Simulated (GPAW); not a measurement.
# Nb2InS4 in GPAW: the effect of functional

The system is Nb2InS4, a slab with vacuum.

```xyz
7
Lattice="3.3389 0.0000 0.0000 -1.6694 2.8915 0.0000 0.0000 0.0000 26.8756" Properties=species:S:1:pos:R:3 pbc="T T T"
S     0.0000    1.9277    7.5000
Nb    1.6694    0.9638    9.0650
S     0.0000    1.9277   10.6300
In    0.0000    1.9277   13.4378
S     0.0000    1.9277   16.2456
Nb    1.6694    0.9638   17.8106
S     0.0000    1.9277   19.3756
```

The cell isn't the ideal one: the (0 0 1) slab of NbInS2, cut from the database cell, not relaxed.

Alike in all runs:

* Program: GPAW 26.7.0
* Task: single point
* Cutoff: 450 eV
* Basis: pw
* k mesh: 9 × 9 × 1
* Occupations: fermi-dirac, width 0.05 eV
* Spin: no spin polarisation

```tsv
functional	potentials or basis	largest force (eV/Å)	work function (eV)
LDA	the program's PAW data sets (release 1.2.1) made for this functional	0.87	6.16
PBEsol	PAW data sets generated in the run's folder for this functional	0.61	5.97
RPBE	the program's PAW data sets (release 1.2.1) made for this functional	0.24	5.84
r2SCAN	GPAW PAW data sets (gpaw-data 1.2.1)	0.46	6.09
vdW-DF-cx	GPAW PAW data sets (gpaw-data 1.2.1)	?	?
BEEF-vdW	GPAW PAW data sets (gpaw-data 1.2.1)	0.26	6.26
revPBE	the program's PAW data sets (release 1.2.1) made for this functional	0.24	5.84
WC	PAW data sets generated in the run's folder for this functional	0.57	5.97
```

Question: What does the run with functional vdW-DF-cx give?

Answer: Largest force 0.32 eV/Å; work function 6.07 eV.

Caveats: the PAW data sets were made with another functional, which shifts forces and pressure a little (some runs).

Runs at the PBE level aren't shown here.

Timing: 8 timed runs behind this (inputs of 7 atoms) needed 85 s to 4.5 min of wall time each (median 89 s), on one thread of Arm Neoverse V2. Of these: RPBE single point, 85 s; LDA single point, 87 s; PBEsol single point, 89 s; revPBE single point, 89 s; BEEF-vdW single point, 1.7 min; r2SCAN single point, 4.5 min. This isn't a like-for-like benchmark. The hosts were shared with other jobs.
